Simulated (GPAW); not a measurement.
# TiSi (Cmmm) in GPAW: equation of state with r2SCAN

Aim: the equation of state of TiSi with r2SCAN.

Program: GPAW 26.7.0. These are calculated values, not measurements. Logs are shortened: lines on timing, memory, paths and dates and some standing lists are left out, and cuts for length are marked. The log counts tension as positive stress, the text compression.

**1. Starting point**

The structure is orthorhombic, space group Cmmm (No. 65). The conventional cell has a = 3.632 Å, b = 4.235 Å, c = 3.804 Å, α = 90.00°, β = 90.00°, γ = 90.00°. Around Ti (site symmetry mmm) lie 8 Si at 2.63 to 2.85 Å and 4 Ti at 2.79 Å. Si (site symmetry mmm) has 8 Ti at 2.63 to 2.85 Å and 4 Si at 2.79 Å as nearest neighbours.

The cell comes from a database or a generator and needn't be the stable form of this composition.

**2. Equation of state, r2SCAN**

File run.py:

```python
from ase import Atoms
from ase.eos import EquationOfState
from ase.io import Trajectory
from ase.units import GPa
from gpaw import GPAW, PW

atoms = Atoms(['Ti', 'Si'],
              cell=[[1.816178, -2.117624, 0.0],
                    [1.816178, 2.117624, 0.0],
                    [0.0, 0.0, 3.803934]],
              scaled_positions=[[0.5, 0.5, 0.0],
                                [0.0, 0.0, 0.5]],
              pbc=True)

traj = Trajectory('eos.traj', 'w')
volumes, energies = [], []
for x in [0.94, 0.96, 0.98, 1.0, 1.02, 1.04, 1.06]:
    a = atoms.copy()
    a.set_cell(atoms.cell * x**(1 / 3), scale_atoms=True)
    calc = GPAW(mode=PW(600),
                xc='MGGA_X_R2SCAN+MGGA_C_R2SCAN',
                kpts={'size': (8, 8, 6), 'gamma': True},
                occupations={'name': 'fermi-dirac', 'width': 0.05},
                nbands=18,
                convergence={'density': 1e-05, 'energy': 1e-05},
                maxiter=150,
                txt=f'eos-{x:.2f}.txt')
    a.calc = calc
    energies.append(a.get_potential_energy(force_consistent=True))
    volumes.append(a.get_volume())
    p = -a.get_stress()[:3].mean() / GPa
    calc.write(f'eos-{x:.2f}.gpw')
    traj.write(a)
    print(f'{x:.2f} {volumes[-1]:10.4f} A^3 {energies[-1]:14.6f} eV {p:9.3f} GPa', flush=True)

v0, e0, B = EquationOfState(volumes, energies, eos='birchmurnaghan').fit()
print(f'V0 = {v0:.4f} A^3, E0 = {e0:.6f} eV, B0 = {B / GPa:.2f} GPa')
```

Potentials or basis: GPAW PAW data sets (gpaw-data 1.2.1), pw.

Launch:

```console
OMP_NUM_THREADS=1 python run.py
```

What it wrote:

```text
__  _  _
 | _ |_)|_||  |
 |__||  | ||/\| - 26.7.0

Input parameters:
  mode=PW(ecut=600.0),
  convergence={'density': 1e-05, 'energy': 1e-05},
  kpts=MonkhorstPack(size=(8, 8, 6), gamma=True),
  maxiter=150,
  nbands=18,
  occupations=Occupations(name='fermi-dirac', width=0.05),
  xc=XC(name='MGGA_X_R2SCAN+MGGA_C_R2SCAN')

Diagonalizing LCAO Hamiltonian
Converting LCAO to pw mode

       Si

           Ti

Atoms  # Å, Bohr magnetons
|   | symbol |        x |        y |        z |    initial magnetic moments |
|---|--------|----------|----------|----------|-----------------------------|
| 0 |     Ti | 1.779103 | 0.000000 | 0.000000 | ( 0.0000,  0.0000,  0.0000) |
| 1 |     Si | 0.000000 | 0.000000 | 1.863140 | ( 0.0000,  0.0000,  0.0000) |

Unit cell  # Å
| periodic |        x |         y |        z |  lengths |    angles |
|----------|----------|-----------|----------|----------|-----------|
|      yes | 1.779103 | -2.074395 | 0.000000 | 2.732823 | 90.000000 |
|      yes | 1.779103 |  2.074395 | 0.000000 | 2.732823 | 90.000000 |
|      yes | 0.000000 |  0.000000 | 3.726281 | 3.726281 | 98.763987 |

Number of symmetries: 8
Symmetry operations  # r_c * U_cc + t_c -> r_c
|   | kind |            matrix            |
|---|------|------------------------------|
| 0 |  E   |  1, 0, 0,  0, 1, 0,  0, 0, 1 |
| 1 |  σ   |  1, 0, 0,  0, 1, 0,  0, 0,-1 |
| 2 |  σ   |  0, 1, 0,  1, 0, 0,  0, 0, 1 |
| 3 |  C2  |  0, 1, 0,  1, 0, 0,  0, 0,-1 |
| 4 |  σ   |  0,-1, 0, -1, 0, 0,  0, 0, 1 |
| 5 |  C2  |  0,-1, 0, -1, 0, 0,  0, 0,-1 |
| 6 |  C2  | -1, 0, 0,  0,-1, 0,  0, 0, 1 |
| 7 |  i   | -1, 0, 0,  0,-1, 0,  0, 0,-1 |

BZ-sampling:
  Number of BZ points: 384
  Number of IBZ points: 84

  Monkhorst-Pack size: [8, 8, 6]
  Monkhorst-Pack shift: [0.0625, 0.0625, 0.08333333333333333]

K-points  # in reciprocal-cell coordinates
|     |                                coordinates |     weight |
|-----|--------------------------------------------|------------|
|   0 | (  0.00000000,   0.00000000,   0.00000000) | 0.00260417 |
|   1 | (  0.00000000,   0.00000000,   0.16666667) | 0.00520833 |
|   2 | (  0.00000000,   0.00000000,   0.33333333) | 0.00520833 |
|   3 | (  0.00000000,   0.00000000,   0.50000000) | 0.00260417 |
|   4 | (  0.12500000,  -0.12500000,   0.00000000) | 0.00520833 |
|   5 | (  0.12500000,  -0.12500000,   0.16666667) | 0.01041667 |
|   6 | (  0.12500000,  -0.12500000,   0.33333333) | 0.01041667 |
|   7 | (  0.12500000,  -0.12500000,   0.50000000) | 0.00520833 |
|   8 | (  0.12500000,   0.00000000,   0.00000000) | 0.01041667 |
|   9 | (  0.12500000,   0.00000000,   0.16666667) | 0.02083333 |
| ... |                                            |            |
|  83 | (  0.50000000,   0.50000000,   0.50000000) | 0.00260417 |

Plane wave coefficients: 934
Cutoff: 600.0 eV

Spin-components: 1 (collinear spins)
Bands:           18
Projectors:      11
Spin-degeneracy: 2
Datatype:        complex128

Parallelization:
  kpt:    1
  domain: 1
  band:   1

Density:
  Valence electrons: 16.0
  Components: 1
  Grid points: [16 16 24]
  Charge: 0.0  # |e|

Potential:
  Grid points: [16 16 24]

species:
  Ti:
    name:    Titanium
    Z:       22.0
    valence: 12
    core:    10
    charge:  0.0  # [|e|]
    compensation charges:
      type: gauss
      rc: 0.38  # [Å]
      lmax: 2
    cutoffs:
      filter: 2.23  # [Å]
      core: 1.02  # [Å]
    projectors
    | kind |    occ | energy [eV] | rcut [Å] |
    |------|--------|-------------|----------|
    |   3s |  2.000 |     -62.623 |    1.270 |
    |   4s |  2.000 |      -4.466 |    1.270 |
    |   3p |  6.000 |     -38.862 |    1.058 |
    |   4p |  0.000 |      -1.466 |    1.058 |
    |   3d |  2.000 |      -4.258 |    1.058 |
    |    d |        |      22.953 |    1.058 |

    Using partial waves for Ti as LCAO basis

  Si:
    name:    Silicon
    Z:       14.0
    valence: 4
    core:    10
    charge:  0.0  # [|e|]
    compensation charges:
      type: gauss
      rc: 0.33  # [Å]
      lmax: 2
    cutoffs:
      filter: 1.86  # [Å]
      core: 2.06  # [Å]
    projectors
    | kind |    occ | energy [eV] | rcut [Å] |
    |------|--------|-------------|----------|
    |   3s |  2.000 |     -10.812 |    1.058 |
    |   3p |  2.000 |      -4.081 |    1.058 |
    |    s |        |      16.399 |    1.058 |
    |    p |        |      23.130 |    1.058 |
    |    d |        |       0.000 |    1.058 |

    Using partial waves for Si as LCAO basis

Reference energy: -31110.358532  # eV

eigensolver:
  PPCG
  Converge bands: occupied
  niter=2

density mixing:
  MSR1-Mixer
  Pratt-step length: 0.05
  Maximum mixing coefficient: 0.75
  Old densities: 10
  SVD Regularization: 0.005
  Good broyden scale: 1.0
  Trust region scale: 1.0
  Backstep threshold: 4.0
  History deletion threshold: 6.0
  Fourier metric: weight=20.0, sigma=0.015

occupation numbers:
  Fermi-Dirac:
    width: 0.0500  # eV

poisson solver:
  ecut: 4800.0  # eV

xc functional:
  name: MGGA_X_R2SCAN+MGGA_C_R2SCAN with 2 nearest neighbor stencil

convergence criteria:
- Maximum integral of absolute [dens]ity change: 1e-05 electrons / valence electron
- Maximum [total energy] change in last 3 cyles: 1e-05 eV / valence electron
- Maximum integral of absolute [eigenst]ate change: 4e-08 eV^2 / valence electron
maximum number of iterations: 150

SCF iterations
|iter     | |      energy | eigst |  dens |
|---------|-|-------------|-------|-------|
|iter:   1| |  -25.290013 | +0.32 |       |
|iter:   2| |  -21.081313 | -1.57 | -1.22 |
|iter:   3| |  -22.338715 | -0.90 | -1.24 |
|iter:   4| |  -20.997478 | -1.29 | -0.92 |
|iter:   5| |  -21.039731 | -2.32 | -1.56 |
|iter:   6| |  -21.044528 | -3.34 | -2.15 |
|iter:   7| |  -21.043560 | -4.33 | -2.46 |
|iter:   8| |  -21.043369 | -4.90 | -2.73 |
|iter:   9| |  -21.043371 | -5.97 | -3.45 |
|iter:  10| |  -21.043370c| -7.24 | -4.13 |
|iter:  11| |  -21.043370c| -7.52c| -4.93 |
|iter:  12| |  -21.043370c| -8.24c| -5.71c|

Converged in 12 steps
Energy contributions relative to reference atoms: (reference = -31110.358532)

Energy contributions:
  Kinetic:          14.183044
  Coulomb:         -10.512176
  Zero:             -0.220401
  External:          0.000000
  Xc:              -24.488611
  Entropy:          -0.010455
  Spinorbit:         0.000000
  ----------------------------
  Free energy:     -21.048598
  Extrapolated:    -21.043370

dipole moment: (-7.711712, 0.000000, -11.832477)  # |e|*Ang

Fermi level: 10.683
Eigenvalues  # (at kpt = [0.000, 0.000, 0.000])
| band index |      eig [eV] | occ [0-2] |
|------------|---------------|-----------|
|          0 |       -48.281 |     2.000 |
|          1 |       -23.679 |     2.000 |
|          2 |       -23.170 |     2.000 |
|          3 |       -23.062 |     2.000 |
|          4 |        -2.173 |     2.000 |
|          5 |         7.945 |     2.000 |
|          6 |         8.773 |     2.000 |
|          7 |         9.264 |     2.000 |
|          8 |        12.585 |     0.000 |
|          9 |        13.433 |     0.000 |
|         10 |        14.125 |     0.000 |
|         11 |        16.542 |     0.000 |
|         12 |        17.402 |     0.000 |
|         13 |        17.992 |     0.000 |
|         14 |        19.638 |     0.000 |
|         15 |        24.809 |     0.000 |
|        ... |               |           |
|         17 |        29.828 |     0.000 |

No gap
No difference between direct/indirect transitions

Stress tensor  # eV/Ang^3
|         x |         y |         z |
|-----------|-----------|-----------|
| -0.060310 |  0.000000 |  0.000000 |
|  0.000000 | -0.027690 |  0.000000 |
|  0.000000 |  0.000000 | -0.065922 |

# Writing to eos-0.94.gpw (mode='')
```

Run time: 6.9 min. Hardware: 1 thread of Arm Neoverse V2, shared host; peak memory 0.73 GiB.

What came out:

```yaml
Equilibrium_volume: "14.53 Å³/atom (rough: see the caveat)"
Bulk_modulus_at_fixed_shape_and_positions: 142 GPa (rough)
```

Energy against volume, from the lowest point:
```tsv
volume (Å³/atom)	energy (meV/atom)
13.752	20.13
14.045	7.49
14.337	0.95
14.630	0.00
14.922	4.16
15.215	12.88
15.508	25.56
```

Caveat: the cell was scaled at fixed shape and fractional positions, which overstates the stiffness of a crystal with free parameters, most of all of layers and chains; the PAW data sets were made with another functional, which shifts forces and pressure a little.
